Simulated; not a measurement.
# SbAs: the cell at several levels of theory

Aim: relax SbAs in the database structure with PBE-D3(BJ), r2SCAN+rVV10 and PBE-D4 and see how far the functionals disagree on the cell.

Program: an electronic-structure code. PAW datasets, plane waves, zero pressure. No spin polarisation and no zero-point or thermal motion.

6 further runs of the same task are left out: 6 set aside as unsound or not needed.

**The experiment to reproduce.**

“Antimony arsenide: Chemical ordering in the compound SbAs”, 2012, arxiv:1210.1986 reports, for a bulk crystal of SbAs at 300 K: lattice constant a 4.0655 ± 0.0007 Å; lattice constant c 10.889 ± 0.003 Å.

The results are compared with them further down.

## 1. The cell

It is trigonal, R3m (No. 160); a = 4.065 Å, c = 11.150 Å in the conventional setting, 26.60 Å³ an atom. Near Sb stand 3 As at 2.73 Å; near As stand 3 Sb at 2.73 Å.

Structure file:

Space group R3m:H (No. 160). a = 4.065 Å, b = 4.065 Å, c = 11.150 Å, α = 90.00°, β = 90.00°, γ = 120.00°
```json
{"atom": "Sb", "site": "3a", "symmetry": "3m", "x": "0.6667", "y": "0.3333", "z": "0.1042"}
{"atom": "As", "site": "3a", "symmetry": "3m", "x": "0.0000", "y": "0.0000", "z": "0.2291"}
```

## 2. Relaxation with PBE-D3(BJ)

File input.yaml:

```yaml
crystal:
  lattice:
    - [2.0327141219, 1.1735880455, 3.7165943]
    - [-2.0327141219, 1.1735880455, 3.7165943]
    - [0.0, -2.3471760909, 3.7165943]
  atoms:
    - { symbol: Sb, position: [0.22909841, 0.22909841, 0.22909841] }
    - { symbol: As, position: [0.77089959, 0.77089959, 0.77089959] }
kpoints:
  mp_grid: { grid: [8, 8, 8] }
hamiltonian:
  xc: pbe
  dispersion: d3bj
scf:
  occupations: { method: fermi_dirac, width: 0.02 }
relax:
  f_tol: 0.005
  cell: {}
```

Run with:

```
dft run input.yaml --threads 2 --pin off --max-ram 4608MiB --backend cpu --events-out ev --progress --plain --runs-dir out
```

Log:

```text
Warning: RAYON_NUM_THREADS=2 ignored (pool sized by the plan → 2); use --threads N
Engine: dft, aarch64-unknown-linux-gnu
Pseudopotentials: kind: paw
Pseudopotential: Sb, paw, valence charge 15, recommended cutoff 420 eV (normal), Sb.paw
Pseudopotential: As, paw, valence charge 15, recommended cutoff 420 eV (normal), As.paw
Functional definition: PBE
  parameter kappa = 0.804
  parameter beta = 0.06672455060314922
  exchange = pbe_x(kappa = kappa, mu = beta*pi^2/3)
  correlation = pbe_c(beta = beta)
Crystal: 2 atoms, lattice volume = 53.197 Å³
Basis set: ecut = 420 eV, 1027 PW (Γ), exchange–correlation on 60×60×60 points (8 copies of the dense FFT grid, shifted against one another)
Bands: 19, of which v1, the nominal top of the filled ones, is band 15 counted from 1 (14 counted from 0)
Symmetry: 6 space group operations
Space group: R3m (ITA 160), of the structure as read, at distance tolerance 3.8e-5 Å
k-points: 65 of 512 (time reversal used)
Non-local potential: Sb, projectors of the file, l = 0: 2, l = 1: 2, l = 2: 2, l = 3: 2
Non-local potential: As, projectors of the file, l = 0: 2, l = 1: 2, l = 2: 3, l = 3: 1
PAW form: soft (Blöchl's): semilocal exchange-correlation on the pseudo side does not see the compensation charge
PAW one-centre angular grid: Sb, 590 points (default); XC on 64 Gauss nodes
PAW one-centre angular grid: As, 590 points (default); XC on 64 Gauss nodes
Initial density: superposition of atomic densities (neutral atoms: chi_scale 0, normalization atom), corrected by the library's trained network
Initial wavefunctions: pseudopotential atomic-orbital guess
Functional: x = pbe(κ = 0.804, μ = 0.2195149727645171), c = pbe(β = 0.06672455060314922)
SCF iter   1: F=—  HF=-11341.515595 eV  |F-HF|=—  |Δ(HF+E_count)|=         —  Δρ=1.98e-3  dr2=3.04e-3  ethr=1.77e-3  ⟨swp⟩=6.2  Hψ=6389  notcnv=0
preconditioner: auto → Kerker (q_TF=auto, 2.480 Å⁻¹)  [metal: Δε(μ)=0.126 eV  Ē_g=9.238 eV  σ=0.020 eV  W_gap=0.50  n_scr=14 (ndim 8)  ℏωp=16.1 eV  f_vac=0.006  D(μ)=0.30/eV (n_scr^D=0)]
SCF iter   2: F=—  HF=-11341.514269 eV  |F-HF|=—  |Δ(HF+E_count)|=   1.33e-3  Δρ=9.95e-4  dr2=6.75e-4  ethr=1.01e-5  ⟨swp⟩=3.0  Hψ=2822  notcnv=0
SCF iter   3: F=—  HF=-11341.514293 eV  |F-HF|=—  |Δ(HF+E_count)|=   2.43e-5  Δρ=2.72e-4  dr2=4.46e-5  ethr=2.25e-6  ⟨swp⟩=3.0  Hψ=2466  notcnv=0
SCF iter   4: F=—  HF=-11341.514286 eV  |F-HF|=—  |Δ(HF+E_count)|=   6.55e-6  Δρ=1.28e-4  dr2=1.17e-5  ethr=1.49e-7  ⟨swp⟩=2.0  Hψ=2211  notcnv=0
SCF iter   5: F=—  HF=-11341.514288 eV  |F-HF|=—  |Δ(HF+E_count)|=   1.50e-6  Δρ=5.36e-5  dr2=2.94e-6  ethr=3.90e-8  ⟨swp⟩=3.0  Hψ=2211  notcnv=0
SCF iter   6: F=—  HF=-11341.514288 eV  |F-HF|=—  |Δ(HF+E_count)|=   3.93e-7  Δρ=2.10e-5  dr2=3.94e-7  ethr=9.81e-9  ⟨swp⟩=2.1  Hψ=1628  notcnv=0
SCF iter   7: F=-11341.514288 eV  HF=-11341.514288 eV  |F-HF|=2.50e-9  |Δ(HF+E_count)|=   1.10e-7  Δρ=6.42e-6  dr2=3.38e-8  ethr=3.33e-10  ⟨swp⟩=5.0  Hψ=4583  notcnv=0
SCF 1 converged in 7 iterations: F = -11341.514288 eV  dr2 = 3.38e-8
relax step   1: F+E_penalty+E_count = -11341.51428829 eV  Δ(F+E_penalty+E_count) = +0.000e0 eV  max|allowed force component| = 1.626e-1 eV/Å  Δτ_max = 0.0000 Å  P = -1.545 GPa  Ω = 53.197 Å³  (7 SCF iters, dr2 threshold 1.00e-7 eV, accepted)
Crystal: 2 atoms, lattice volume = 48.608 Å³
Basis set: ecut = 420 eV, 941 PW (Γ), exchange–correlation on 60×60×60 points (8 copies of the dense FFT grid, shifted against one another)
Initial density: handed on by an earlier stage of this run
Initial wavefunctions: those handed on with the density
iter 1 solved again at ethr=2.48e-5 eV; its pass at ethr=3.10e-3 eV (dr2=7.45e-3 eV) is discarded
SCF iter   1: F=—  HF=-11341.527933 eV  |F-HF|=—  |Δ(HF+E_count)|=         —  Δρ=4.77e-3  dr2=7.43e-3  ethr=2.48e-5  ⟨swp⟩=2.0  Hψ=7949  notcnv=0
preconditioner: auto → none  [insulator: Δε(μ)=0.057 eV  Ē_g=9.570 eV  σ=0.020 eV  W_gap=0.55  n_scr=14 (ndim 8)  ℏωp=16.8 eV  f_vac=0.000  D(μ)=0.75/eV (n_scr^D=0)  ε∞_Penn≈4.1]
SCF iter   2: F=—  HF=-11341.526876 eV  |F-HF|=—  |Δ(HF+E_count)|=   1.06e-3  Δρ=2.20e-3  dr2=1.41e-3  ethr=2.48e-5  ⟨swp⟩=2.9  Hψ=2272  notcnv=0
SCF iter   3: F=—  HF=-11341.526913 eV  |F-HF|=—  |Δ(HF+E_count)|=   3.71e-5  Δρ=5.35e-4  dr2=1.37e-4  ethr=4.71e-6  ⟨swp⟩=2.3  Hψ=1803  notcnv=0
SCF iter   4: F=—  HF=-11341.526901 eV  |F-HF|=—  |Δ(HF+E_count)|=   1.18e-5  Δρ=1.01e-4  dr2=4.37e-6  ethr=4.56e-7  ⟨swp⟩=2.0  Hψ=1884  notcnv=0
iter 5 did not close the SCF: its close was put off for the readings that it lacked (scf_convergence_deferred on its scf_iter line)
SCF iter   5: F=-11341.526903 eV  HF=-11341.526902 eV  |F-HF|=1.03e-7  |Δ(HF+E_count)|=   1.41e-6  Δρ=2.32e-5  dr2=1.66e-7  ethr=1.46e-8  ⟨swp⟩=2.6  Hψ=1760  notcnv=0
SCF iter   6: F=-11341.526903 eV  HF=-11341.526903 eV  |F-HF|=1.11e-8  |Δ(HF+E_count)|=   1.49e-7  Δρ=5.08e-6  dr2=6.29e-9  ethr=5.53e-10  ⟨swp⟩=3.0  Hψ=4649  notcnv=0
SCF 2 converged in 6 iterations: F = -11341.526903 eV  dr2 = 6.29e-9
relax step   2: F+E_penalty+E_count = -11341.52690256 eV  Δ(F+E_penalty+E_count) = -1.261e-2 eV  max|allowed force component| = 1.273e-1 eV/Å  Δτ_max = 0.0787 Å  P = +1.403 GPa  Ω = 48.608 Å³  energy of the carried Pulay correction = +8.739e-4 eV  (6 SCF iters, dr2 threshold 2.00e-7 eV, accepted)
Crystal: 2 atoms, lattice volume = 48.906 Å³
Basis set: ecut = 420 eV, 953 PW (Γ), exchange–correlation on 60×60×60 points (8 copies of the dense FFT grid, shifted against one another)
iter 1 solved again at ethr=2.91e-6 eV; its pass at ethr=3.10e-3 eV (dr2=8.72e-4 eV) is discarded
SCF iter   1: F=—  HF=-11341.538882 eV  |F-HF|=—  |Δ(HF+E_count)|=         —  Δρ=1.65e-3  dr2=9.43e-4  ethr=2.91e-6  ⟨swp⟩=2.0  Hψ=8717  notcnv=0
preconditioner: auto → none  [insulator: Δε(μ)=0.096 eV  Ē_g=9.588 eV  σ=0.020 eV  W_gap=0.57  n_scr=14 (ndim 8)  ℏωp=16.8 eV  f_vac=0.000  D(μ)=0.39/eV (n_scr^D=0)  ε∞_Penn≈4.1]
SCF iter   2: F=—  HF=-11341.538743 eV  |F-HF|=—  |Δ(HF+E_count)|=   1.39e-4  Δρ=7.50e-4  dr2=1.55e-4  ethr=2.91e-6  ⟨swp⟩=2.2  Hψ=1608  notcnv=0
SCF iter   3: F=—  HF=-11341.538756 eV  |F-HF|=—  |Δ(HF+E_count)|=   1.29e-5  Δρ=1.37e-4  dr2=6.78e-6  ethr=5.18e-7  ⟨swp⟩=2.5  Hψ=1799  notcnv=0
SCF iter   4: F=—  HF=-11341.538758 eV  |F-HF|=—  |Δ(HF+E_count)|=   1.42e-6  Δρ=3.36e-5  dr2=4.73e-7  ethr=2.26e-8  ⟨swp⟩=2.9  Hψ=2208  notcnv=0
iter 5 did not close the SCF: its close was put off for the readings that it lacked (scf_convergence_deferred on its scf_iter line)
SCF iter   5: F=-11341.538758 eV  HF=-11341.538758 eV  |F-HF|=2.08e-9  |Δ(HF+E_count)|=   8.66e-8  Δρ=8.13e-6  dr2=2.49e-8  ethr=1.58e-9  ⟨swp⟩=2.0  Hψ=1896  notcnv=0
SCF iter   6: F=-11341.538758 eV  HF=-11341.538758 eV  |F-HF|=4.40e-10  |Δ(HF+E_count)|=   5.70e-9  Δρ=1.35e-6  dr2=5.56e-10  ethr=8.29e-11  ⟨swp⟩=2.0  Hψ=4356  notcnv=0
SCF 3 converged in 6 iterations: F = -11341.538758 eV  dr2 = 5.56e-10
relax step   3: F+E_penalty+E_count = -11341.53875771 eV  Δ(F+E_penalty+E_count) = -1.186e-2 eV  max|allowed force component| = 1.170e-1 eV/Å  Δτ_max = 0.0279 Å  P = +1.742 GPa  Ω = 48.906 Å³  energy of the carried Pulay correction = +8.147e-4 eV  (6 SCF iters, dr2 threshold 2.00e-7 eV, accepted)
Crystal: 2 atoms, lattice volume = 50.469 Å³
Basis set: ecut = 420 eV, 965 PW (Γ), exchange–correlation on 60×60×60 points (8 copies of the dense FFT grid, shifted against one another)
iter 1 solved again at ethr=1.22e-6 eV; its pass at ethr=3.10e-3 eV (dr2=3.65e-4 eV) is discarded
SCF iter   1: F=—  HF=-11341.544166 eV  |F-HF|=—  |Δ(HF+E_count)|=         —  Δρ=8.32e-4  dr2=3.64e-4  ethr=1.22e-6  ⟨swp⟩=2.0  Hψ=8510  notcnv=0
preconditioner: auto → none  [insulator: Δε(μ)=0.128 eV  Ē_g=9.427 eV  σ=0.020 eV  W_gap=0.56  n_scr=14 (ndim 8)  ℏωp=16.5 eV  f_vac=0.002  D(μ)=0.36/eV (n_scr^D=0)  ε∞_Penn≈4.1]
SCF iter   2: F=—  HF=-11341.544186 eV  |F-HF|=—  |Δ(HF+E_count)|=   2.02e-5  Δρ=4.12e-4  dr2=9.30e-5  ethr=1.21e-6  ⟨swp⟩=1.0  Hψ=1239  notcnv=0
SCF iter   3: F=—  HF=-11341.544205 eV  |F-HF|=—  |Δ(HF+E_count)|=   1.85e-5  Δρ=6.39e-5  dr2=2.47e-6  ethr=3.10e-7  ⟨swp⟩=2.0  Hψ=1546  notcnv=0
iter 4 did not close the SCF: its close was put off for the readings that it lacked (scf_convergence_deferred on its scf_iter line)
SCF iter   4: F=-11341.544205 eV  HF=-11341.544205 eV  |F-HF|=3.93e-8  |Δ(HF+E_count)|=   1.15e-7  Δρ=2.12e-5  dr2=1.35e-7  ethr=8.22e-9  ⟨swp⟩=2.0  Hψ=2211  notcnv=0
iter 5 did not close the SCF: its close was put off for the readings that it lacked (scf_convergence_deferred on its scf_iter line)
SCF iter   5: F=-11341.544205 eV  HF=-11341.544205 eV  |F-HF|=2.54e-9  |Δ(HF+E_count)|=   8.20e-8  Δρ=4.56e-6  dr2=1.22e-8  ethr=4.51e-10  ⟨swp⟩=2.0  Hψ=1886  notcnv=0
SCF iter   6: F=-11341.544205 eV  HF=-11341.544205 eV  |F-HF|=2.62e-10  |Δ(HF+E_count)|=   2.94e-9  Δρ=1.03e-6  dr2=6.50e-10  ethr=4.06e-11  ⟨swp⟩=2.0  Hψ=4354  notcnv=0
SCF 4 converged in 6 iterations: F = -11341.544205 eV  dr2 = 6.50e-10
relax step   4: F+E_penalty+E_count = -11341.54420478 eV  Δ(F+E_penalty+E_count) = -5.447e-3 eV  max|allowed force component| = 4.096e-2 eV/Å  Δτ_max = 0.0083 Å  P = -0.232 GPa  Ω = 50.469 Å³  energy of the carried Pulay correction = +5.101e-4 eV  (6 SCF iters, dr2 threshold 2.00e-7 eV, accepted)
Crystal: 2 atoms, lattice volume = 50.134 Å³
iter 1 solved again at ethr=2.04e-7 eV; its pass at ethr=3.10e-3 eV (dr2=6.12e-5 eV) is discarded
SCF iter   1: F=—  HF=-11341.544813 eV  |F-HF|=—  |Δ(HF+E_count)|=         —  Δρ=4.15e-4  dr2=6.33e-5  ethr=2.04e-7  ⟨swp⟩=3.3  Hψ=7848  notcnv=0
preconditioner: auto → none  [insulator: Δε(μ)=0.126 eV  Ē_g=9.451 eV  σ=0.020 eV  W_gap=0.58  n_scr=14 (ndim 8)  ℏωp=16.6 eV  f_vac=0.001  D(μ)=0.38/eV (n_scr^D=0)  ε∞_Penn≈4.1]
SCF iter   2: F=—  HF=-11341.544804 eV  |F-HF|=—  |Δ(HF+E_count)|=   9.79e-6  Δρ=1.90e-4  dr2=1.05e-5  ethr=2.04e-7  ⟨swp⟩=2.5  Hψ=1788  notcnv=0
SCF iter   3: F=—  HF=-11341.544804 eV  |F-HF|=—  |Δ(HF+E_count)|=   6.46e-7  Δρ=5.00e-5  dr2=1.04e-6  ethr=3.48e-8  ⟨swp⟩=2.7  Hψ=1882  notcnv=0
iter 4 did not close the SCF: its close was put off for the readings that it lacked (scf_convergence_deferred on its scf_iter line)
SCF iter   4: F=-11341.544804 eV  HF=-11341.544804 eV  |F-HF|=4.26e-10  |Δ(HF+E_count)|=   4.19e-8  Δρ=8.47e-6  dr2=3.41e-8  ethr=3.46e-9  ⟨swp⟩=2.0  Hψ=1765  notcnv=0
iter 5 did not close the SCF: its close was put off for the readings that it lacked (scf_convergence_deferred on its scf_iter line)
SCF iter   5: F=-11341.544804 eV  HF=-11341.544804 eV  |F-HF|=8.91e-10  |Δ(HF+E_count)|=   1.12e-8  Δρ=1.93e-6  dr2=1.14e-9  ethr=1.14e-10  ⟨swp⟩=2.7  Hψ=1796  notcnv=0
SCF iter   6: F=-11341.544804 eV  HF=-11341.544804 eV  |F-HF|=6.73e-11  |Δ(HF+E_count)|=   1.23e-9  Δρ=4.41e-7  dr2=6.56e-11  ethr=3.81e-12  ⟨swp⟩=2.0  Hψ=3687  notcnv=0
SCF 5 converged in 6 iterations: F = -11341.544804 eV  dr2 = 6.56e-11
relax step   5: F+E_penalty+E_count = -11341.54480439 eV  Δ(F+E_penalty+E_count) = -5.996e-4 eV  max|allowed force component| = 2.571e-3 eV/Å  Δτ_max = 0.0075 Å  P = -0.013 GPa  Ω = 50.134 Å³  energy of the carried Pulay correction = +5.745e-4 eV  (6 SCF iters, dr2 threshold 1.52e-7 eV, accepted)
Crystal: 2 atoms, lattice volume = 50.103 Å³
iter 1 solved again at ethr=6.55e-9 eV; its pass at ethr=3.10e-3 eV (dr2=1.96e-6 eV) is discarded
SCF iter   1: F=—  HF=-11341.544838 eV  |F-HF|=—  |Δ(HF+E_count)|=         —  Δρ=7.37e-5  dr2=2.08e-6  ethr=6.55e-9  ⟨swp⟩=3.0  Hψ=8169  notcnv=0
preconditioner: auto → none  [insulator: Δε(μ)=0.126 eV  Ē_g=9.454 eV  σ=0.020 eV  W_gap=0.56  n_scr=14 (ndim 8)  ℏωp=16.6 eV  f_vac=0.001  D(μ)=0.36/eV (n_scr^D=0)  ε∞_Penn≈4.1]
SCF iter   2: F=—  HF=-11341.544837 eV  |F-HF|=—  |Δ(HF+E_count)|=   6.77e-7  Δρ=3.58e-5  dr2=4.56e-7  ethr=6.55e-9  ⟨swp⟩=1.0  Hψ=1235  notcnv=0
iter 3 did not close the SCF: its close was put off for the readings that it lacked (scf_convergence_deferred on its scf_iter line)
SCF iter   3: F=-11341.544837 eV  HF=-11341.544837 eV  |F-HF|=2.59e-9  |Δ(HF+E_count)|=   5.38e-8  Δρ=4.03e-6  dr2=6.13e-9  ethr=1.52e-9  ⟨swp⟩=2.0  Hψ=1492  notcnv=0
iter 4 did not close the SCF: its close was put off for the readings that it lacked (scf_convergence_deferred on its scf_iter line)
SCF iter   4: F=-11341.544837 eV  HF=-11341.544837 eV  |F-HF|=7.73e-10  |Δ(HF+E_count)|=   1.27e-9  Δρ=1.59e-6  dr2=1.02e-9  ethr=2.04e-11  ⟨swp⟩=2.0  Hψ=2211  notcnv=0
iter 5 did not close the SCF: its close was put off for the readings that it lacked (scf_convergence_deferred on its scf_iter line)
SCF iter   5: F=-11341.544837 eV  HF=-11341.544837 eV  |F-HF|=7.28e-12  |Δ(HF+E_count)|=  1.33e-10  Δρ=3.77e-7  dr2=4.70e-11  ethr=3.40e-12  ⟨swp⟩=2.0  Hψ=2211  notcnv=0
SCF iter   6: F=-11341.544837 eV  HF=-11341.544837 eV  |F-HF|=7.28e-12  |Δ(HF+E_count)|=  2.55e-11  Δρ=9.77e-8  dr2=4.84e-12  ethr=1.00e-12  ⟨swp⟩=2.0  Hψ=3702  notcnv=0
SCF 6 converged in 6 iterations: F = -11341.544837 eV  dr2 = 4.84e-12
relax step   6: F+E_penalty+E_count = -11341.54483712 eV  Δ(F+E_penalty+E_count) = -3.273e-5 eV  max|allowed force component| = 4.700e-4 eV/Å  Δτ_max = 0.0005 Å  P = -0.006 GPa  Ω = 50.103 Å³  energy of the carried Pulay correction = +5.806e-4 eV  (6 SCF iters, dr2 threshold 1.81e-8 eV, accepted)
Initial wavefunctions: pseudopotential atomic-orbital guess (no wavefunctions were taken with the density)
iter 1 solved again at ethr=2.35e-7 eV; its pass at ethr=3.10e-3 eV (dr2=7.06e-5 eV) is discarded
SCF iter   1: F=—  HF=-11341.544276 eV  |F-HF|=—  |Δ(HF+E_count)|=         —  Δρ=5.73e-5  dr2=2.18e-7  ethr=2.35e-7  ⟨swp⟩=2.9  Hψ=9199  notcnv=0
SCF iter   2: F=—  HF=-11341.544274 eV  |F-HF|=—  |Δ(HF+E_count)|=   1.71e-6  Δρ=2.98e-5  dr2=7.01e-8  ethr=7.27e-10  ⟨swp⟩=2.0  Hψ=2210  notcnv=0
SCF iter   3: F=—  HF=-11341.544275 eV  |F-HF|=—  |Δ(HF+E_count)|=   1.96e-7  Δρ=7.83e-6  dr2=4.28e-9  ethr=2.34e-10  ⟨swp⟩=2.0  Hψ=1561  notcnv=0
SCF iter   4: F=—  HF=-11341.544275 eV  |F-HF|=—  |Δ(HF+E_count)|=   1.71e-8  Δρ=9.49e-7  dr2=1.82e-10  ethr=1.43e-11  ⟨swp⟩=2.0  Hψ=2211  notcnv=0
iter 5 did not close the SCF: its close was put off for the readings that it lacked (scf_convergence_deferred on its scf_iter line)
SCF iter   5: F=-11341.544275 eV  HF=-11341.544275 eV  |F-HF|=1.09e-11  |Δ(HF+E_count)|=  1.89e-10  Δρ=1.73e-7  dr2=1.56e-11  ethr=1.00e-12  ⟨swp⟩=2.9  Hψ=1866  notcnv=0
SCF iter   6: F=-11341.544275 eV  HF=-11341.544275 eV  |F-HF|=3.64e-12  |Δ(HF+E_count)|=    0.00e0  Δρ=3.04e-8  dr2=3.18e-13  ethr=1.00e-12  ⟨swp⟩=4.7  Hψ=5034  notcnv=0
SCF 7 converged in 6 iterations: F = -11341.544275 eV  dr2 = 3.18e-13
relax step   7: F+E_penalty+E_count = -11341.54427470 eV  Δ(F+E_penalty+E_count) = +5.624e-4 eV  max|allowed force component| = 4.345e-4 eV/Å  Δτ_max = 0.0000 Å  P = -0.007 GPa  Ω = 50.103 Å³  stress off target by 1.09e-2 GPa  SCF on the basis re-selected at this cell (its energy is not comparable with the rows above)  (6 SCF iters)
basis re-selected at this cell: Δ(F+E_penalty+E_count) = +5.624e-4 eV, ΔP = -0.001 GPa vs the last step (what re-selecting the basis moved, of the pressure what is left beyond the Pulay correction that the steps carried, after the strain that the cell walked since its last selection, with what the two solves' SCF thresholds leave and, on support functions, any second-order correction that the steps lacked; it is no measure of the basis error at this ecutwfc). This SCF's stress stands 1.09e-2 GPa from its target on what of the cell is left free (relax.cell.stress_tol is 5.00e-2 GPa) and its largest allowed force component is 4.35e-4 eV/Å (relax.f_tol is 5.00e-3 eV/Å): within both
SCF converged after 6 iterations
Free energy (F): -11341.544275 eV
Harris-Foulkes:  -11341.544275 eV  (|F-HF|=3.64e-12)
Internal energy: -11341.543832 eV  (E = F + TS)
E sigma→0 (E₀):  -11341.544053 eV
Entropy (-TS):   -0.000443 eV (-0.222 meV/atom)
Fermi energy:    10.896194 eV
--- Per-component energies (eV) ---
  E_band       = -389.911984
  E_kinetic    = 309.909140
  E_local      = -3225.136564  (includes V_loc(G=0)·N_el)
  E_nonlocal   = -308.696428
  E_hartree    = 1635.435522
  E_xc         = -218.043167
  E_vxc        = -175.954851  (∫ρ·V_xc dr)
  E_paw        = -6409.668003  (= ΣΔE_a)
  E_vpaw       = -260.904334  (= ΣTr[D̂ρ^β])
  E_aug_tail   = 0.000007  (compensation charges beyond the density's cutoff)
  E_ewald      = -3124.424133
  E_disp       = -0.920204  (pairwise vdW)
  E_smearing   = -0.000443  (= −TS)
  E_closure    = -0.000000  (closes the sum)
  Σ components = -11341.544275   (vs F -11341.544275, Δ=0.00e0)
--- Forces (eV/Å), atoms counted from 1 ---
  atom   1  Sb     0.00000000    -0.00000000    -0.00043451
  atom   2  As     0.00000000     0.00000000     0.00043450
  max |Σ_I F_I| component: 6.47e-9 eV/Å
--- Stress (GPa, compression-positive) ---
       -0.004572      -0.000000      -0.000000
       -0.000000      -0.004572      -0.000000
       -0.000000      -0.000000      -0.010871
  P = ⅓ Tr σ = -0.0067 GPa (-0.067 kbar)
--- Relaxed structure (6 steps of the walk, 6 accepted, 1 SCFs on fresh bases) ---
  F+E_penalty+E_count = -11341.54427470 eV   max|allowed force component| = 4.345e-4 eV/Å   (the final SCF, on the basis selected at the relaxed cell)
  cell:  # Å, volume = 50.1031 Å³
    - [2.031046385180801, 1.1726251772364749, 3.506177203878329]
    - [-2.031046385180801, 1.1726251772364749, 3.506177203878329]
    - [2.7778002633763542e-33, -2.345250354425781, 3.5061772038941044]
  atoms:
    - { symbol: Sb, position: [0.23361292283505883, 0.23361292283505883, 0.2336129228350588] }
    - { symbol: As, position: [0.7663850771649414, 0.7663850771649414, 0.7663850771649413] }
```

It took 19 s on 2 threads of Arm Neoverse V2, shared host; peak memory 0.4 GiB.

Ionic steps:

```tsv
step	energy change (meV/atom)	largest force (eV/Å)	pressure (GPa)	volume (Å³/atom)
1	0.0	0.1626	-1.54	26.599
2	-6.3	0.1273	1.40	24.304
3	-12.2	0.1170	1.74	24.453
4	-15.0	0.0410	-0.23	25.235
5	-15.3	0.0026	-0.01	25.067
6	-15.3	0.0005	-0.01	25.052
7	-15.0	0.0004	-0.01	25.052
```

Step 7 solves the same cell on a plane-wave basis chosen anew, so the energy can jump there without a move.

The table lists every geometry solved, with passes on a fresh basis, whose energies don't compare exactly with the rows above.

|  | before | after | change |
| --- | --- | --- | --- |
| a (Å) | 4.065 | 4.062 | -0.08 % |
| c (Å) | 11.150 | 10.519 | -5.66 % |
| volume (Å³/atom) | 26.599 | 25.052 | -5.82 % |
| shortest distance (Å) | 2.729 | 2.736 | +0.24 % |
| space group | R3m | R3m | same |

(Continued in part 2 of 2.)
